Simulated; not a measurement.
# CuNi (R-3m): equation of state

How stiff is CuNi in PBE, and what volume does it want? The cell is scaled to several volumes.

Everything below comes from runs of the program. Logs are shortened: lines on timing, memory, paths and dates and some standing lists are left out, and cuts for length are marked.

### Step 1. The structure

Symmetry: R-3m, No. 166, trigonal system. Conventional cell: a = 2.478 Å, b = 2.478 Å, c = 12.215 Å, α = 90.00°, β = 90.00°, γ = 120.00°. Around Cu (site symmetry -3m) lie 6 Cu at 2.48 Å and 6 Ni at 2.49 Å. Ni (site symmetry -3m) has 6 Ni at 2.48 Å and 6 Cu at 2.49 Å as nearest neighbours.

The cell comes from a database or a generator and needn't be the stable form of this composition.

### Step 2. Equation of state, PBE, collinear spin, ferromagnetic start

Potentials or basis: all-electron LAPW, scalar-relativistic.

No new run: the results of the series are fitted here.

What came out:

| Quantity | Value |
| --- | --- |
| Equilibrium volume | 11.31 Å³/atom |
| Bulk modulus at fixed shape and positions | 172 GPa |
| Pressure derivative of the bulk modulus | 4.9 |

Energy against volume, from the lowest point:
| volume (Å³/atom) | energy (meV/atom) |
| --- | --- |
| 10.176 | 75.32 |
| 10.393 | 47.27 |
| 10.609 | 26.45 |
| 10.826 | 12.08 |
| 11.042 | 3.47 |
| 11.259 | 0.00 |
| 11.475 | 1.11 |

Caveat: the cell was scaled at fixed shape and fractional positions, which overstates the stiffness of a crystal with free parameters, most of all of layers and chains; the starting moments weren't kept.

Cost: a run of the PBE equation of state behind this (2 atoms in its input) took 11 min (wall time) on 2 threads of Arm Neoverse V1. The host was shared with other jobs. The program was a development build.
